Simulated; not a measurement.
# AlCu: energy along a strain

AlCu, Pm-3m, a = 2.998 Å (as given, not relaxed at this level: -4.8 GPa). The structure is a Materials Project entry; whether it is the stable form wasn't checked. The program: PBEsol, PAW, 420 eV, Γ-centred 16×16×16 mesh on 2 atoms, Gaussian smearing 0.15 eV; no spin polarisation. Cell vectors (Å): 2.998 0.000 0.000; 0.000 2.998 0.000; 0.000 0.000 2.998. The cell is strained by x per cent times the pattern (0 0 0 0 0 1) in the order xx yy zz yz xz xy (engineering shears), with fractional coordinates held. y is the free energy over the start, V0 = 13.466 Å³/atom. Symmetry makes y even in x.

| x (%) | y (meV/atom) |
| --- | --- |
| -2.00 | 0.45 |
| -1.00 | ? |
| 0.00 | 0.00 |
| 0.25 | 0.01 |
| 0.50 | 0.03 |
| 0.75 | 0.06 |
| 1.25 | 0.17 |
| 1.50 | 0.24 |
| 1.75 | 0.34 |

Task: Fit y = c2 x² + c4 x⁴ to the other rows, get the stiffness along the pattern, and predict the missing energy.

Result: Least squares on the rows shown. y = 0.1041 x² + 0.002078 x⁴. The clamped-ion stiffness p·C·p = 2 × 1.041 eV × 160.2 / 13.466 Å³ = 25 GPa, which is C66 in these axes (C44 of the cubic crystal) (second derivative at the start, which stands under stress). With a term in x⁶ added, the coefficient of x² becomes 0.1090, 5 % more, which shows how far this figure hangs on the form. At x = -1.00 the fit asked for gives 0.11 meV/atom. The run gave 0.11 meV/atom, the same to the digits shown.

The energy rises in both directions of this shear, so the CsCl-type lattice resists it, though only modestly for a metallic aluminide. The shear lengthens some Al–Cu contacts along the cube diagonals and shortens others, while the volume stays constant to first order. The electron-gas energy that governs compression therefore contributes little, and the resistance comes mainly from ion electrostatics, short-range repulsion and directional bonding. With the Cu d shell essentially full, that last part is probably weak.

Holding the fractional coordinates costs nothing here: both sites remain inversion centres under the shear, so no internal relaxation would lower the 25 GPa. The negative pressure suggests a lattice stretched relative to its PBEsol equilibrium, and contraction would probably stiffen this mode. The match at -1.00 % confirms a smooth interpolation between neighbouring strains, but is a weak test of the curvature or the quartic term. Mechanical stability of the cubic phase also depends on the tetragonal shear, often the soft one in CsCl-type alloys, which this path doesn't probe.

Time and hardware: 9 of the runs behind this (PBEsol single point; inputs of 2 atoms) took 7.9 to 39 s of wall time each (median 29 s), on one thread of AMD EPYC 7R43 (Zen 3) or Intel Xeon at 2.5 GHz (Skylake/Cascade Lake). Launch command: `dft run input.yaml --threads 1 --pin off --max-ram 2560MiB --backend cpu --events-out ev --progress --plain --runs-dir out`. The hosts were shared, so the times are rough. The program was a development build.
